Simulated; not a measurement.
Relaxation of Si15S

The calculation used DFT PBE, scalar-relativistic, plane waves, PAW. Settings: 420 eV cutoff, 2×2×2 k-mesh, Gaussian smearing of 0.01 eV, no spin polarisation.

What was changed: S on a Si site (Wyckoff letter a), charge +0, atoms relaxed at the host's cell.

In a supercell of 16 atoms the defect feels its periodic images.

Spin polarisation was left out.

Command:

```bash
dft run input.yaml --threads 4 --pin off --max-ram 8192MiB --backend cpu --events-out ev --progress --plain --runs-dir out
```

Input:

```yaml
crystal:
  lattice:
    - [0.0, 5.4700937543, -5.4700937543]
    - [5.4700937543, 5.4700937543, 0.0]
    - [5.4700937543, 0.0, -5.4700937543]
  atoms:
    - { symbol: S, position: [0.1314554198, 0.1247001476, 0.1328647938] }
    - { symbol: Si, position: [0.125, 0.625, 0.125] }
    - { symbol: Si, position: [0.625, 0.125, 0.125] }
    - { symbol: Si, position: [0.625, 0.625, 0.125] }
    - { symbol: Si, position: [0.125, 0.125, 0.625] }
    - { symbol: Si, position: [0.125, 0.625, 0.625] }
    - { symbol: Si, position: [0.625, 0.125, 0.625] }
    - { symbol: Si, position: [0.625, 0.625, 0.625] }
    - { symbol: Si, position: [0.2662593116, 0.7336498165, 0.2372466396] }
    - { symbol: Si, position: [0.2414939523, 0.2553681892, 0.2638211134] }
    - { symbol: Si, position: [0.75, 0.75, 0.25] }
    - { symbol: Si, position: [0.7535927911, 0.2366862823, 0.2516254028] }
    - { symbol: Si, position: [0.25, 0.75, 0.75] }
    - { symbol: Si, position: [0.2523636596, 0.2510959082, 0.7430179474] }
    - { symbol: Si, position: [0.75, 0.75, 0.75] }
    - { symbol: Si, position: [0.75, 0.25, 0.75] }
  host:
    lattice:
      - [0.0, 2.7350468771, 2.7350468771]
      - [2.7350468771, 0.0, 2.7350468771]
      - [2.7350468771, 2.7350468771, 0.0]
    atoms:
      - { symbol: Si, position: [0.75, 0.75, 0.75] }
      - { symbol: Si, position: [0.5, 0.5, 0.5] }
basis:
  ecutwfc: 420
  xc_grid: 2
kpoints:
  mp_grid: { grid: [2, 2, 2], shift: [0.0, 0.0, 0.0] }
hamiltonian:
  xc: pbe
scf:
  occupations: { method: gaussian, width: 0.01 }
output:
  forces: true
  stress: false
  eigenvalues: true
  charged_corrections:
    defect_position: [0.125, 0.125, 0.125]
    epsilon: [[12.9823, 0.0, 0.0], [0.0, 12.9823, 0.0], [0.0, 0.0, 12.9823]]
  write_density: true
  write_potential: true
  elf: true
  volumetric_format: npy
relax:
  adjacent_minimum: "off"
  f_tol: 0.025
  max_steps: 45
```

F is the free energy.

Steps:

```tsv
step	F − F(1) (eV)	largest force component (eV/Å)
1	0.0000	1.166
2	-0.2525	0.315
3	-0.2739	0.020
4	-0.2739	0.020
```

Relaxed structure:

```xyz
16
Lattice="0.0000 5.4701 -5.4701 5.4701 5.4701 0.0000 5.4701 0.0000 -5.4701" Properties=species:S:1:pos:R:3 pbc="T T T"
S     1.3563    1.3661   -1.3697
Si    4.0955    4.0984   -1.3632
Si    1.3559    4.1028   -4.1084
Si    4.0994    6.8468   -4.1146
Si    4.0915    1.3546   -4.1082
Si    6.8376    4.0999   -4.1120
Si    4.0975    4.1047   -6.8567
Si    6.8358    6.8404   -6.8499
Si    5.3978    5.4038   -2.8056
Si    2.7842    2.7880   -2.7956
Si    5.4748    8.2015   -5.4819
Si    2.7872    5.4130   -5.4220
Si    8.1908    5.4719   -5.4832
Si    5.3978    2.7926   -5.4168
Si    8.1998    8.2036   -8.2140
Si    5.4705    5.4750   -8.2093
```

The structure is triclinic, space group P1 (No. 1). Conventional cell: a = 7.736 Å, b = 7.736 Å, c = 7.736 Å, α = 60.00°, β = 60.00°, γ = 60.00°. Around S (site symmetry 1) lie 4 Si at 2.47 to 2.48 Å. Si (site symmetry 1) has 4 Si at 2.34 to 2.37 Å as nearest neighbours. Around Si (site symmetry 1) lie 4 Si at 2.34 to 2.37 Å. Around Si (site symmetry 1) lie 4 Si at 2.34 to 2.37 Å. Si (site symmetry 1) has 4 Si at 2.34 to 2.37 Å as nearest neighbours. Si (site symmetry 1) has 4 Si at 2.34 to 2.37 Å as nearest neighbours. Si (site symmetry 1) is surrounded by 4 Si at 2.34 to 2.36 Å. Around Si (site symmetry 1) lie 4 Si at 2.36 Å.

The run converged. The run took 60 s on 4 threads of Intel(R) Xeon(R) Processor @ 2.10GHz (Emerald Rapids), on a shared host, peak memory 0.83 GiB.